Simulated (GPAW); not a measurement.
# AlAs (F-43m) in GPAW: settings compared, part 2 of 3

GPAW 26.7.0. Earlier steps stand in the parts before.

## Step 4: Equation of state, PBE

File run.py:

```python
import spglib
from ase import Atoms
from ase.eos import EquationOfState
from ase.io import Trajectory, read
from ase.units import GPa
from gpaw import GPAW, PW, setup_paths

setup_paths.insert(0, '.')

atoms = read('AlAs.cif')
cell, positions, numbers = spglib.find_primitive(
    (atoms.cell[:], atoms.get_scaled_positions(), atoms.numbers), symprec=1e-4)
atoms = Atoms(numbers, cell=cell, scaled_positions=positions, pbc=True)

traj = Trajectory('eos.traj', 'w')
volumes, energies = [], []
for x in [0.94, 0.96, 0.98, 1.0, 1.02, 1.04, 1.06]:
    a = atoms.copy()
    a.set_cell(atoms.cell * x**(1 / 3), scale_atoms=True)
    calc = GPAW(mode=PW(600),
                xc='PBE',
                kpts={'size': (8, 8, 8), 'gamma': True},
                occupations={'name': 'fermi-dirac', 'width': 0.05},
                nbands=11,
                convergence={'density': 1e-05, 'energy': 1e-05},
                maxiter=150,
                txt=f'eos-{x:.2f}.txt')
    a.calc = calc
    energies.append(a.get_potential_energy(force_consistent=True))
    volumes.append(a.get_volume())
    p = -a.get_stress()[:3].mean() / GPa
    calc.write(f'eos-{x:.2f}.gpw')
    traj.write(a)
    print(f'{x:.2f} {volumes[-1]:10.4f} A^3 {energies[-1]:14.6f} eV {p:9.3f} GPa', flush=True)

v0, e0, B = EquationOfState(volumes, energies, eos='birchmurnaghan').fit()
print(f'V0 = {v0:.4f} A^3, E0 = {e0:.6f} eV, B0 = {B / GPa:.2f} GPa')
```

File AlAs.cif:

```cif
data_AlAs
_cell_length_a 5.66080000
_cell_length_b 5.66080000
_cell_length_c 5.66080000
_cell_angle_alpha 90.00000000
_cell_angle_beta 90.00000000
_cell_angle_gamma 90.00000000
_space_group_name_H-M_alt 'F-43m'
_space_group_name_Hall 'F -4 2 3'
_space_group_IT_number 216
loop_
_space_group_symop_operation_xyz
'x,y,z'
'y,-x,-z'
'-x,-y,z'
'-y,x,-z'
'x,-y,-z'
'y,x,z'
'-x,y,-z'
'-y,-x,z'
'z,x,y'
'-z,y,-x'
'z,-x,-y'
'-z,-y,x'
'-z,x,-y'
'z,y,x'
'-z,-x,y'
'z,-y,-x'
'y,z,x'
'-x,-z,y'
'-y,z,-x'
'x,-z,-y'
'-y,-z,x'
'x,z,y'
'y,-z,-x'
'-x,z,-y'
'x,y+1/2,z+1/2'
'y,-x+1/2,-z+1/2'
'-x,-y+1/2,z+1/2'
'-y,x+1/2,-z+1/2'
'x,-y+1/2,-z+1/2'
'y,x+1/2,z+1/2'
'-x,y+1/2,-z+1/2'
'-y,-x+1/2,z+1/2'
'z,x+1/2,y+1/2'
'-z,y+1/2,-x+1/2'
'z,-x+1/2,-y+1/2'
'-z,-y+1/2,x+1/2'
'-z,x+1/2,-y+1/2'
'z,y+1/2,x+1/2'
'-z,-x+1/2,y+1/2'
'z,-y+1/2,-x+1/2'
'y,z+1/2,x+1/2'
'-x,-z+1/2,y+1/2'
'-y,z+1/2,-x+1/2'
'x,-z+1/2,-y+1/2'
'-y,-z+1/2,x+1/2'
'x,z+1/2,y+1/2'
'y,-z+1/2,-x+1/2'
'-x,z+1/2,-y+1/2'
'x+1/2,y,z+1/2'
'y+1/2,-x,-z+1/2'
'-x+1/2,-y,z+1/2'
'-y+1/2,x,-z+1/2'
'x+1/2,-y,-z+1/2'
'y+1/2,x,z+1/2'
'-x+1/2,y,-z+1/2'
'-y+1/2,-x,z+1/2'
'z+1/2,x,y+1/2'
'-z+1/2,y,-x+1/2'
'z+1/2,-x,-y+1/2'
'-z+1/2,-y,x+1/2'
'-z+1/2,x,-y+1/2'
'z+1/2,y,x+1/2'
'-z+1/2,-x,y+1/2'
'z+1/2,-y,-x+1/2'
'y+1/2,z,x+1/2'
'-x+1/2,-z,y+1/2'
'-y+1/2,z,-x+1/2'
'x+1/2,-z,-y+1/2'
'-y+1/2,-z,x+1/2'
'x+1/2,z,y+1/2'
'y+1/2,-z,-x+1/2'
'-x+1/2,z,-y+1/2'
'x+1/2,y+1/2,z'
'y+1/2,-x+1/2,-z'
'-x+1/2,-y+1/2,z'
'-y+1/2,x+1/2,-z'
'x+1/2,-y+1/2,-z'
'y+1/2,x+1/2,z'
'-x+1/2,y+1/2,-z'
'-y+1/2,-x+1/2,z'
'z+1/2,x+1/2,y'
'-z+1/2,y+1/2,-x'
'z+1/2,-x+1/2,-y'
'-z+1/2,-y+1/2,x'
'-z+1/2,x+1/2,-y'
'z+1/2,y+1/2,x'
'-z+1/2,-x+1/2,y'
'z+1/2,-y+1/2,-x'
'y+1/2,z+1/2,x'
'-x+1/2,-z+1/2,y'
'-y+1/2,z+1/2,-x'
'x+1/2,-z+1/2,-y'
'-y+1/2,-z+1/2,x'
'x+1/2,z+1/2,y'
'y+1/2,-z+1/2,-x'
'-x+1/2,z+1/2,-y'
loop_
_atom_site_label
_atom_site_type_symbol
_atom_site_symmetry_multiplicity
_atom_site_Wyckoff_symbol
_atom_site_fract_x
_atom_site_fract_y
_atom_site_fract_z
_atom_site_occupancy
As1 As 4 c 0.2500000000 0.2500000000 0.2500000000 1
Al1 Al 4 a 0.0000000000 0.0000000000 0.0000000000 1
```

Potentials or basis: PAW data sets generated in the run's folder for this functional, pw.

Launch:

```
$ gpaw-setup -f PBE Al As
$ OMP_NUM_THREADS=1 python run.py
```

It converged, with:

```yaml
Equilibrium_volume: 23.59 Å³/atom
Bulk_modulus: 67 GPa
Pressure_derivative_of_the_bulk_modulus: 4.3
```

Energy against volume, from the lowest point:
```tsv
volume (Å³/atom)	energy (meV/atom)
21.314	55.34
21.768	34.22
22.221	18.63
22.675	8.05
23.128	1.99
23.582	0.00
24.035	1.69
```

PBE usually gives volumes a little too large and moduli too small. Zero-point motion and thermal expansion aren't in these numbers.

## Step 5: Band structure, r2SCAN, spin-orbit coupling, no magnetisation

File run.py:

```python
import numpy as np
from ase.dft.bandgap import bandgap
from ase.io import read, write
from ase.units import GPa
from gpaw import GPAW, PW
from gpaw.spinorbit import soc_eigenstates

atoms = read('AlAs.xyz')

calc = GPAW(mode=PW(600),
            xc='MGGA_X_R2SCAN+MGGA_C_R2SCAN',
            kpts={'size': (8, 8, 8), 'gamma': True},
            occupations={'name': 'fermi-dirac', 'width': 0.05},
            nbands=11,
            convergence={'density': 1e-05, 'energy': 1e-05},
            maxiter=150,
            txt='gpaw.txt')
atoms.calc = calc
energy = atoms.get_potential_energy()
forces = atoms.get_forces()
stress = atoms.get_stress()
calc.write('gs.gpw')
write('result.traj', atoms)
print(f'Energy: {energy:.6f} eV')
print('Forces (eV/A):')
print(forces.round(4))
print('Stress (GPa):', (stress / GPa).round(3))
print('Fermi level:', round(calc.get_fermi_level(), 4), 'eV')
print(f'Gap: {bandgap(calc)[0]:.4f} eV, direct: {bandgap(calc, direct=True)[0]:.4f} eV')

path = atoms.cell.bandpath('GXWKGLUWLK,UX', npoints=80, eps=1e-4)
bs_calc = calc.fixed_density(kpts=path, symmetry='off', nbands=21,
                             convergence={'bands': 'CBM+6.0', 'eigenstates': 1e-6}, txt='bands.txt')
bs = bs_calc.band_structure()
bs.write('bs.json')
print(f'Gap on the path: {bandgap(bs_calc)[0]:.4f} eV')

soc = soc_eigenstates(bs_calc, theta=0, phi=0, ignore_xc_potential=True)
np.savetxt('soc_bands.dat', soc.eigenvalues(), fmt='%.4f')
mesh = soc_eigenstates('gs.gpw', theta=0, phi=0, ignore_xc_potential=True)
np.savetxt('soc_mesh.dat', mesh.eigenvalues(), fmt='%.4f')
print('Fermi level with spin-orbit coupling:', round(mesh.fermi_level, 4), 'eV')
```

File AlAs.xyz:

```xyz
2
Lattice="0.0000000000 2.8304000000 2.8304000000 2.8304000000 0.0000000000 2.8304000000 2.8304000000 2.8304000000 0.0000000000" Properties=species:S:1:pos:R:3 pbc="T T T"
As     4.2456000000      4.2456000000      4.2456000000
Al     0.0000000000      0.0000000000      0.0000000000
```

Potentials or basis: GPAW PAW data sets (gpaw-data 1.2.1), pw.

Launch:

```
$ OMP_NUM_THREADS=1 python run.py
```

gpaw.txt:

```text
__  _  _
 | _ |_)|_||  |
 |__||  | ||/\| - 26.7.0

Input parameters:
  mode=PW(ecut=600.0),
  convergence={'density': 1e-05, 'energy': 1e-05},
  kpts=MonkhorstPack(size=(8, 8, 8), gamma=True),
  maxiter=150,
  nbands=11,
  occupations=Occupations(name='fermi-dirac', width=0.05),
  xc=XC(name='MGGA_X_R2SCAN+MGGA_C_R2SCAN')

Diagonalizing LCAO Hamiltonian
Converting LCAO to pw mode

                    As

       Al

Atoms  # Å, Bohr magnetons
|   | symbol |        x |        y |        z |    initial magnetic moments |
|---|--------|----------|----------|----------|-----------------------------|
| 0 |     As | 4.245600 | 4.245600 | 4.245600 | ( 0.0000,  0.0000,  0.0000) |
| 1 |     Al | 0.000000 | 0.000000 | 0.000000 | ( 0.0000,  0.0000,  0.0000) |

Unit cell  # Å
| periodic |        x |        y |        z |  lengths |    angles |
|----------|----------|----------|----------|----------|-----------|
|      yes | 0.000000 | 2.830400 | 2.830400 | 4.002790 | 60.000000 |
|      yes | 2.830400 | 0.000000 | 2.830400 | 4.002790 | 60.000000 |
|      yes | 2.830400 | 2.830400 | 0.000000 | 4.002790 | 60.000000 |

Number of symmetries: 24
Symmetry operations  # r_c * U_cc + t_c -> r_c
|    | kind |            matrix            |
|----|------|------------------------------|
|  0 |  E   |  1, 0, 0,  0, 1, 0,  0, 0, 1 |
|  1 |  σ   |  1, 0, 0,  0, 0, 1,  0, 1, 0 |
|  2 |  σ   |  1, 0,-1,  0, 1,-1,  0, 0,-1 |
|  3 |  C3  |  1, 0,-1,  0, 0,-1,  0, 1,-1 |
|  4 |  C3  |  1,-1, 0,  0,-1, 1,  0,-1, 0 |
|  5 |  σ   |  1,-1, 0,  0,-1, 0,  0,-1, 1 |
|  6 |  σ   |  0, 1, 0,  1, 0, 0,  0, 0, 1 |
|  7 |  C3  |  0, 1, 0,  0, 0, 1,  1, 0, 0 |
|  8 |  C2  |  0, 1,-1,  1, 0,-1,  0, 0,-1 |
|  9 |  S4  |  0, 1,-1,  0, 0,-1,  1, 0,-1 |
| 10 |  C3  |  0, 0, 1,  1, 0, 0,  0, 1, 0 |
| 11 |  σ   |  0, 0, 1,  0, 1, 0,  1, 0, 0 |
| 12 |  S4  |  0, 0,-1,  1, 0,-1,  0, 1,-1 |
| 13 |  C3  |  0, 0,-1,  0, 1,-1,  1, 0,-1 |
| 14 |  S4  |  0,-1, 1,  1,-1, 0,  0,-1, 0 |
| 15 |  C2  |  0,-1, 1,  0,-1, 0,  1,-1, 0 |
| 16 |  C3  |  0,-1, 0,  1,-1, 0,  0,-1, 1 |
| 17 |  S4  |  0,-1, 0,  0,-1, 1,  1,-1, 0 |
| 18 |  S4  | -1, 1, 0, -1, 0, 1, -1, 0, 0 |
| 19 |  C3  | -1, 1, 0, -1, 0, 0, -1, 0, 1 |
| 20 |  C3  | -1, 0, 1, -1, 1, 0, -1, 0, 0 |
| 21 |  S4  | -1, 0, 1, -1, 0, 0, -1, 1, 0 |
| 22 |  σ   | -1, 0, 0, -1, 1, 0, -1, 0, 1 |
| 23 |  C2  | -1, 0, 0, -1, 0, 1, -1, 1, 0 |

BZ-sampling:
  Number of BZ points: 512
  Number of IBZ points: 29

  Monkhorst-Pack size: [8, 8, 8]
  Monkhorst-Pack shift: [0.0625, 0.0625, 0.0625]

K-points  # in reciprocal-cell coordinates
|     |                                coordinates |     weight |
|-----|--------------------------------------------|------------|
|   0 | (  0.00000000,   0.00000000,   0.00000000) | 0.00195312 |
|   1 | (  0.12500000,   0.12500000,   0.00000000) | 0.01171875 |
|   2 | (  0.12500000,   0.12500000,   0.12500000) | 0.01562500 |
|   3 | (  0.25000000,   0.12500000,   0.12500000) | 0.02343750 |
|   4 | (  0.25000000,   0.25000000,   0.00000000) | 0.01171875 |
|   5 | (  0.25000000,   0.25000000,   0.12500000) | 0.04687500 |
|   6 | (  0.25000000,   0.25000000,   0.25000000) | 0.01562500 |
|   7 | (  0.37500000,   0.25000000,  -0.37500000) | 0.04687500 |
|   8 | (  0.37500000,   0.25000000,   0.12500000) | 0.04687500 |
|   9 | (  0.37500000,   0.25000000,   0.25000000) | 0.04687500 |
| ... |                                            |            |
|  28 | (  0.50000000,   0.50000000,   0.50000000) | 0.00781250 |

Plane wave coefficients: 1540
Cutoff: 600.0 eV

Spin-components: 1 (collinear spins)
Bands:           11
Projectors:      10
Spin-degeneracy: 2
Datatype:        complex128

Parallelization:
  kpt:    1
  domain: 1
  band:   1

Density:
  Valence electrons: 8.0
  Components: 1
  Grid points: [24 24 24]
  Charge: 0.0  # |e|

Potential:
  Grid points: [24 24 24]

species:
  As:
    name:    Arsenic
    Z:       33.0
    valence: 5
    core:    28
    charge:  0.0  # [|e|]
    compensation charges:
      type: gauss
      rc: 0.33  # [Å]
      lmax: 2
    cutoffs:
      filter: 1.87  # [Å]
      core: 2.96  # [Å]
    projectors
    | kind |    occ | energy [eV] | rcut [Å] |
    |------|--------|-------------|----------|
    |   4s |  2.000 |     -14.487 |    1.058 |
    |   4p |  3.000 |      -5.196 |    1.058 |
    |    s |        |      12.725 |    1.058 |
    |    p |        |      22.016 |    1.058 |
    |    d |        |       0.000 |    1.058 |

    Using partial waves for As as LCAO basis

  Al:
    name:    Aluminium
    Z:       13.0
    valence: 3
    core:    10
    charge:  0.0  # [|e|]
    compensation charges:
      type: gauss
      rc: 0.34  # [Å]
      lmax: 2
    cutoffs:
      filter: 1.91  # [Å]
      core: 2.36  # [Å]
    projectors
    | kind |    occ | energy [eV] | rcut [Å] |
    |------|--------|-------------|----------|
    |   3s |  2.000 |      -7.753 |    1.085 |
    |   3p |  1.000 |      -2.712 |    1.085 |
    |    s |        |      19.459 |    1.085 |
    |    p |        |      24.499 |    1.085 |
    |    d |        |       0.000 |    1.085 |

    Using partial waves for Al as LCAO basis

Reference energy: -68106.396865  # eV

eigensolver:
  PPCG
  Converge bands: occupied
  niter=2

density mixing:
  MSR1-Mixer
  Pratt-step length: 0.05
  Maximum mixing coefficient: 0.75
  Old densities: 10
  SVD Regularization: 0.005
  Good broyden scale: 1.0
  Trust region scale: 1.0
  Backstep threshold: 4.0
  History deletion threshold: 6.0
  Fourier metric: weight=20.0, sigma=0.015

occupation numbers:
  Fermi-Dirac:
    width: 0.0500  # eV

poisson solver:
  ecut: 4800.0  # eV

xc functional:
  name: MGGA_X_R2SCAN+MGGA_C_R2SCAN with 2 nearest neighbor stencil

convergence criteria:
- Maximum integral of absolute [dens]ity change: 1e-05 electrons / valence electron
- Maximum [total energy] change in last 3 cyles: 1e-05 eV / valence electron
- Maximum integral of absolute [eigenst]ate change: 4e-08 eV^2 / valence electron
maximum number of iterations: 150

SCF iterations
|iter     | |      energy | eigst |  dens |
|---------|-|-------------|-------|-------|
|iter:   1| |  -22.144909 | -0.36 |       |
|iter:   2| |  -21.130392 | -1.65 | -0.81 |
|iter:   3| |  -21.080034 | -2.01 | -0.83 |
|iter:   4| |  -21.059647 | -2.51 | -1.40 |
|iter:   5| |  -21.062252 | -3.17 | -1.66 |
|iter:   6| |  -21.062471 | -4.73 | -2.34 |
|iter:   7| |  -21.062491 | -5.77 | -3.00 |
|iter:   8| |  -21.062492c| -7.30 | -3.73 |
|iter:   9| |  -21.062492c| -7.65c| -4.62 |
|iter:  10| |  -21.062492c| -8.02c| -5.11c|

Converged in 10 steps
Energy contributions relative to reference atoms: (reference = -68106.396865)

Energy contributions:
  Kinetic:          15.614664
  Coulomb:         -13.337306
  Zero:             -0.111887
  External:          0.000000
  Xc:              -23.227964
  Entropy:          -0.000000
  Spinorbit:         0.000000
  ----------------------------
  Free energy:     -21.062492
  Extrapolated:    -21.062492

dipole moment: (-6.417439, -6.417439, -6.417439)  # |e|*Ang

Fermi level: 5.000
Eigenvalues  # (at kpt = [0.000, 0.000, 0.000])
| band index |      eig [eV] | occ [0-2] |
|------------|---------------|-----------|
|          0 |        -8.224 |     2.000 |
|          1 |         4.092 |     2.000 |
|          2 |         4.092 |     2.000 |
|          3 |         4.092 |     2.000 |
|          4 |         6.813 |     0.000 |
|          5 |         8.823 |     0.000 |
|          6 |         8.823 |     0.000 |
|          7 |         8.823 |     0.000 |
|          8 |        13.671 |     0.000 |
|          9 |        13.671 |     0.000 |
|         10 |        13.853 |     0.000 |

Gap: 1.804 eV
Transition (v -> c):
  (s=0, k=0, n=3, [0.00, 0.00, 0.00]) -> (s=0, k=24, n=4, [0.50, 0.50, 0.00])
Direct/indirect transitions are different
Direct gap: 2.721 eV
Transition at: (s=0, k=0, n=3, [0.00, 0.00, 0.00])

Forces  # eV/Ang
|        x |        y |        z |
|----------|----------|----------|
|  0.00000 |  0.00000 |  0.00000 |  # As   0
| -0.00000 | -0.00000 | -0.00000 |  # Al   1

Stress tensor  # eV/Ang^3
|         x |         y |         z |
|-----------|-----------|-----------|
| -0.005861 | -0.000000 | -0.000000 |
| -0.000000 | -0.005861 |  0.000000 |
| -0.000000 |  0.000000 | -0.005861 |

# Writing to gs.gpw (mode='')
```

Results:

```yaml
Free_energy: -21.0625 eV
Pressure: 0.9 GPa
Band_gap_on_the_k_mesh: 1.70 eV, indirect (least direct gap 2.62 eV)
Band_gap_along_the_path: 1.70 eV, indirect (least direct gap 2.62 eV)
```

Levels at the corners of the path, in eV from the valence-band top:
```csv
point,band 5,band 6,band 7,band 8,band 9,band 10,band 11,band 12
Γ,0.00,0.00,0.00,0.00,2.62,2.62,4.61,4.61
X,-2.41,-2.41,-2.28,-2.28,1.70,1.70,2.59,2.59
W,-3.44,-3.31,-2.98,-2.97,4.63,4.63,6.04,6.15
K,-3.65,-3.55,-1.96,-1.96,2.53,2.54,5.33,5.38
Γ,0.00,0.00,0.00,0.00,2.62,2.62,4.61,4.61
L,-1.04,-1.04,-0.86,-0.86,2.56,2.56,5.02,5.02
U,-3.65,-3.55,-1.96,-1.96,2.53,2.54,5.33,5.38
W,-3.44,-3.31,-2.98,-2.97,4.63,4.63,6.04,6.15
L,-1.04,-1.04,-0.86,-0.86,2.56,2.56,5.02,5.02
K,-3.65,-3.55,-1.96,-1.96,2.53,2.54,5.33,5.38
U,-3.65,-3.55,-1.96,-1.96,2.53,2.54,5.33,5.38
X,-2.41,-2.41,-2.28,-2.28,1.70,1.70,2.59,2.59
```

Caveat: spin-orbit coupling was added after a scalar SCF, so levels and gaps hold it while energy, forces, pressure and moments don't; this program's spin-orbit splittings come out too wide for heavy elements; the PAW data sets were made with another functional, which shifts forces and pressure a little. r2SCAN opens gaps a little over a GGA but as a rule still falls short of measured ones.

[end of part 2 of 3]
